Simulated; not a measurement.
Ga: the effect of functional

Ga:

```
CELL_PARAMETERS angstrom
1.40120 -4.07949 0.00000
1.40120 4.07949 0.00000
-0.11899 0.00000 3.37375
ATOMIC_POSITIONS crystal
Ga 0.13100 0.86900 0.75000
Ga 0.86900 0.13100 0.25000
```

This isn't the form of Ga at room conditions, which is orthorhombic.

The cell isn't the ideal one: volume scaled by 1.04.

Alike in all runs:

```yaml
Program: an electronic-structure code
Task: single point
Potentials_or_basis: all-electron LAPW, scalar-relativistic
Cutoff: 248 eV (chosen from the basis error)
Basis_error_allowed: 0.001 eV/atom
k_mesh: 10 × 10 × 8
Occupations: fermi-dirac, width 0.05 eV
Spin: no spin polarisation
```

| functional | pressure (GPa) | largest force (eV/Å) |
| --- | --- | --- |
| LDA | -5.5 | 0.16 |
| PBEsol | ? | ? |
| r2SCAN | -3.4 | 0.20 |

**Question.** What does the run with functional PBEsol give?

**Answer.** Pressure -3.8 GPa; largest force 0.18 eV/Å.

Wall-clock times with 2 atoms in the input: PBEsol single point, 36 s; r2SCAN single point, 48 s; LDA single point, 51 s. They ran on one thread of Intel Xeon at 2.7 GHz. Each time covers all that its run computed. The hosts were shared, and the program was a development build.
